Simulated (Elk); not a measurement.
# CrN: levels along high-symmetry lines

```
Cr N
1.0
     0.00000    2.07200    2.07200
     2.07200    0.00000    2.07200
     2.07200    2.07200    0.00000
Cr N
1 1
Direct
  0.00000 0.00000 0.00000
  0.50000 0.50000 0.50000
```

Atoms are numbered in the order listed.

The geometry is COD entry 1010974, unchecked; take it as a test cell.

Runs of this kind can end on a higher state of the open shell or of the magnetic order, so this needn't be the ground state of the method.

Method: DFT, PBE, all-electron APW+lo, Dirac cores, scalar-relativistic bands (Elk 11.2.3 with local patches).

The runs use a Γ-centred 12×12×12 k mesh, Fermi–Dirac smearing of 0.0544 eV, R·Kmax = 8 on the mean sphere radius, lmax = 10, spin-polarised from start moments Cr1 up, ending with a cell moment of 2.44 μB; no run of a second program bears this one out, and levels, gaps and moments can depend on Elk's basis and start.

Points in fractions of the reciprocal vectors of this cell: Γ (0, 0, 0), X (0.5, 0, 0.5), U (0.625, 0.25, 0.625), K (0.375, 0.375, 0.75), L (0.5, 0.5, 0.5), W (0.5, 0.25, 0.75). The path joins them by straight lines in the order Γ–X–U–K–Γ–L–W–X; legs that retrace an earlier one aren't tabulated. Energies are in eV from the Fermi level.

(1) List the spin-down levels at W between -14 and 8 eV.

(2) List the spin-down levels at X between -14 and 8 eV.

(3) List the spin-down levels at K between -14 and 8 eV.

(4) What is the band gap?

Answers

(1) -5.60 (×2), -5.18, 1.36 (×2), 2.51, 2.67, 3.27.

(2) -6.31, -3.20 (×2), -2.20, 1.25, 2.51 (×2), 3.13.

(3) -6.00, -5.75, -4.29, 0.10, 2.19, 2.50, 3.09, 3.24.

(4) none: bands cross the Fermi level, a metal.

Cost: the Elk run behind this (2 atoms in its input) took 2.5 min on one thread (processor not recorded).
